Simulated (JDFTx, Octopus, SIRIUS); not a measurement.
**MgSe: programs and potentials compared**

```xyz
2
Lattice="0.0000 2.9689 2.9689 2.9689 0.0000 2.9689 2.9689 2.9689 0.0000" Properties=species:S:1:pos:R:3 pbc="T T T"
Se    4.4534    4.4534    4.4534
Mg    0.0000    0.0000    0.0000
```

The cell comes from a database or a generator and needn't be the stable form of this composition.

Alike in all runs: task single point; functional PBEsol; k mesh 8 × 8 × 8; occupations fermi-dirac, width 0.05 eV; no spin polarisation; no spin-orbit coupling. Pressure is positive in compression and, in plane waves, holds the error of the finite cutoff.

| program and potentials | plane-wave cutoff (eV) | notes | band gap (eV) | pressure (GPa) |
| --- | --- | --- | --- | --- |
| JDFTx, PseudoDojo-SR-PBEsol-0.4.1-standard with smoothed tails | 1170 | - | 2.51 | -0.01 |
| SIRIUS, all-electron FP-LAPW, apw+lo standard | - | - | 2.52 | - |
| Octopus, pseudodojo_pbesol (PseudoDojo 0.4, PBEsol) | - | - | 2.51 | - |
| SIRIUS, PseudoDojo 0.4.1 PBEsol standard (scalar relativistic) | 1177 | - | 2.51 | 0.00 |

The band gap spans 2.51 (Octopus, pseudodojo_pbesol (PseudoDojo 0.4, PBEsol)) to 2.52 eV (SIRIUS, all-electron FP-LAPW, apw+lo standard), with all-electron results at 2.52. The pressure spans -0.01 (JDFTx, PseudoDojo-SR-PBEsol-0.4.1-standard with smoothed tails) to 0.00 GPa (SIRIUS, PseudoDojo 0.4.1 PBEsol standard (scalar relativistic)). Spin-orbit coupling, left out here, moves the band edges of heavy atoms.

The functional is the same throughout but for its coding, so the spread measures potentials, basis and numerics; runs on potential files found faulty are left out.

The three pseudopotential runs all give a gap of 2.51 eV, and the all-electron value is 2.52 eV. Since those three runs draw on the same family of potentials, their mutual agreement mainly tests the codes. It is the all-electron result that supports the potentials themselves, at least for the gap. The near-zero pressures place this zinc-blende cell close to its PBEsol equilibrium volume, but they have no all-electron counterpart here.

The sizeable gap reflects the strong electronegativity difference between Mg and Se: the filled valence states are mainly Se 4p, while the empty conduction states have substantial Mg 3s character mixed with Se states. Even so, the gap lies well below the one inferred from experiment for zinc-blende MgSe. The likely cause is the semilocal functional, whose Kohn-Sham gap lacks the derivative discontinuity. The close agreement between programs therefore shows numerical consistency, not accuracy for the optical or quasiparticle gap. The values alone also don't establish whether the gap is direct.

Wall times with 2 atoms in the input: PBEsol single point in JDFTx, 2.2 min, on one thread. The hosts were shared, so the times are rough.
